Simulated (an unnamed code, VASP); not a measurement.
One calculation of MgSe, two programs

The input INCAR:

```
PREC = Accurate
ENCUT = 520
EDIFF = 1E-6
ISMEAR = 0
SIGMA = 0.1
LREAL = F
LASPH = T
NELM = 80
ALGO = Normal
ISIF = 2
LWAVE = F
LCHARG = T
GGA = CA
LELF = T
LVHAR = T
NBANDS = 11
```

File KPOINTS:

```
Automatic mesh
0
Gamma
  6 6 6
```

Contents of POSCAR:

```
MgSe
1.0
    0.0000000000      2.9689276942      2.9689276942
    2.9689276942      0.0000000000      2.9689276942
    2.9689276942      2.9689276942      0.0000000000
Mg Se
1 1
Direct
    0.0000000000      0.0000000000      0.0000000000
    0.2500000000      0.2500000000      0.2500000000
```

Input for the unnamed code:

```yaml
crystal:
  lattice:
    - [0.0, 2.9689276942, 2.9689276942]
    - [2.9689276942, 0.0, 2.9689276942]
    - [2.9689276942, 2.9689276942, 0.0]
  atoms:
    - { symbol: Mg, position: [0.0, 0.0, 0.0] }
    - { symbol: Se, position: [0.25, 0.25, 0.25] }
basis:
  ecutwfc: 420
kpoints:
  mp_grid: { grid: [6, 6, 6] }
hamiltonian:
  xc: lda
scf:
  occupations: { method: gaussian, width: 0.1 }
output:
  forces: true
  stress: true
  eigenvalues: true
```

The cell comes from a database or a generator and needn't be the stable form of this composition.

Alike in both runs: task single point; functional LDA; k mesh 6 × 6 × 6; occupations gaussian, width 0.1 eV; no spin polarisation.

|  | VASP | unnamed code |
| --- | --- | --- |
| version | VASP 6.6.1 | unnamed code |
| potentials or method | VASP PAW LDA potentials, release 64 (Mg, Se) | scalar-relativistic, plane waves, PAW |
| plane-wave cutoff (eV) | 520 | 420 |
| valence electrons in the cell | 8 | 26 |

VASP gave:

| Item | Value |
| --- | --- |
| gap on the k mesh at the Fermi level (eV) | 2.42 |
| least direct gap on the mesh (eV) | 2.42 |
| pressure (GPa) | -1.7 |

Question: What did the unnamed code give for the same quantities?

Answer: gap on the k mesh at the Fermi level (eV): 2.40; least direct gap on the mesh (eV): 2.40; pressure (GPa): -1.6.

The two sets of potentials don't hold the same shells in valence.

LDA gaps usually lie below the measured ones, often by a third to a half.

Time and hardware:

- unnamed code: 1.4 s of wall time on 1 thread of an Arm Neoverse V1, started by `dft run input.yaml --threads 1 --pin off --max-ram 2560MiB --backend cpu --events-out ev --progress --plain --runs-dir out`.

Each run was timed once on a host shared with other jobs, which can slow it. A run may also have computed things that aren't shown. The unnamed code was a development build. These times show the scale of the cost.
